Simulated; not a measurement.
Write a Python script for the program, Python API that makes densities of the highest filled and lowest empty bands of HgS, space group P3_221. Settings: PBE, PAW, the default cutoff (420 eV here), 6×6×4 k-points, fixed occupations.

```
CELL_PARAMETERS angstrom
4.14500 0.00000 0.00000
-2.07250 3.58968 0.00000
0.00000 0.00000 9.49600
ATOMIC_POSITIONS crystal
Hg 0.71980 0.00000 0.66667
Hg 0.00000 0.71980 0.33333
Hg 0.28020 0.28020 0.00000
S 0.48890 0.00000 0.16667
S 0.00000 0.48890 0.83333
S 0.51110 0.51110 0.50000
```

`partial.py`
```python
# -*- coding: utf-8 -*-
"""Where the band-edge states of HgS lie."""

import itertools
import warnings

import dft as az
import numpy as np

warnings.simplefilter("ignore", az.DeckWarning)

system = (
    az.Lattice.from_parameters(4.145, 4.145, 9.496, alpha=90.0, beta=90.0, gamma=120.0)
    .atom("Hg", (0.7198, 0.0, 2 / 3))
    .atom("Hg", (0.0, 0.7198, 1 / 3))
    .atom("Hg", (0.2802, 0.2802, 0.0))
    .atom("S", (0.4889, 0.0, 1 / 6))
    .atom("S", (0.0, 0.4889, 5 / 6))
    .atom("S", (0.5111, 0.5111, 0.5))
)

calc = (
    system.calculation()
    .kpoints(6, 6, 4, center="gamma")
    .occupations("fixed")
    .band_densities([("v1", "v1"), ("c1", "c1")])
)
result = calc.run()
r = result.report
# share of each window within a sphere about each atom, summed on the grid
cell = np.asarray(result.lattice.cell_ang)
for names, window in zip([("v1", "v1"), ("c1", "c1")], result.band_densities().windows):
    density = window.outcome.density
    rho = density.channels[0].density_e_per_ang3
    axes = density.fft_grid_basis @ cell
    points = np.stack(np.meshgrid(*(np.arange(n) / n for n in rho.shape), indexing="ij"), axis=-1)
    print("bands", names, "electrons", np.round(window.outcome.n_electrons, 3), "peak", round(float(rho.max()), 3), "e/A^3")
    for index, site in enumerate(result.lattice.sites):
        offset = points - np.asarray(site.position_ang) @ np.linalg.inv(axes)
        offset -= np.round(offset)
        distance = np.min([np.linalg.norm((offset + image) @ axes, axis=-1) for image in itertools.product((-1, 0, 1), repeat=3)], axis=0)
        print(f"   {index} {site.symbol:2s} {100 * rho[distance < 1.2].sum() / rho.sum():5.1f} % within 1.2 A")
```

```console
$ python partial.py
bands ('v1', 'v1') electrons [2.] peak 0.2 e/A^3
   0 Hg   5.8 % within 1.2 A
   1 Hg   5.8 % within 1.2 A
   2 Hg   5.8 % within 1.2 A
   3 S   18.7 % within 1.2 A
   4 S   18.7 % within 1.2 A
   5 S   18.7 % within 1.2 A
bands ('c1', 'c1') electrons [2.] peak 0.188 e/A^3
   0 Hg   8.0 % within 1.2 A
   1 Hg   8.0 % within 1.2 A
   2 Hg   8.0 % within 1.2 A
   3 S   12.2 % within 1.2 A
   4 S   12.2 % within 1.2 A
   5 S   12.2 % within 1.2 A
```

What to keep in mind:
- Spin-orbit coupling, which matters for elements this heavy, is left out.
- No functional is typed, so the default, PBE, holds.
- The starting cell is as deposited in a crystallographic database; the results hold for this polymorph, which needn't be the stable one.
- The windows are summed over all k-points with every state counted as full, the empty ones too; where a window cuts a degenerate level its bands share the weight. Values near the nuclei depend on the potentials. Spheres that overlap count density twice, so shares are no populations.
- Hardware and time: 15 s on 1 thread of Arm Neoverse V1, on a shared host, peak memory 0.45 GiB.
